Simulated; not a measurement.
# CaS (Oldhamite): the effect of functional

The system is CaS (Oldhamite).

```
CELL_PARAMETERS angstrom
0.00000 2.84300 2.84300
2.84300 0.00000 2.84300
2.84300 2.84300 0.00000
ATOMIC_POSITIONS crystal
Ca 0.00000 0.00000 0.00000
S 0.50000 0.50000 0.50000
```

Alike in all runs:

| Item | Value |
| --- | --- |
| Program | unnamed code |
| Task | single point |
| Potentials or basis | all-electron PAW datasets made for the crystal |
| k mesh | 6 × 6 × 6 |
| Occupations | fermi-dirac, width 0.05 eV |
| Spin | no spin polarisation |

```tsv
functional	cutoff	gap on the mesh (eV)	pressure (GPa)
PBE	240 eV (chosen from the basis error)	2.35	0.8
HSE06	270 eV (chosen from the basis error)	?	?
PBE0	270 eV (chosen from the basis error)	4.10	0.3
```

Task: What does the run with functional HSE06 give?

Result: gap on the mesh 3.40 eV; pressure 0.4 GPa.

A k mesh can miss the band edges.

Wall times with 2 atoms in the input: PBE single point, 2.3 s; PBE0 single point, 67 s; HSE06 single point, 69 s. They ran on one thread of Arm Neoverse V2. Each time covers all that its run computed. The hosts were shared, so the times are rough. The program was a development build.
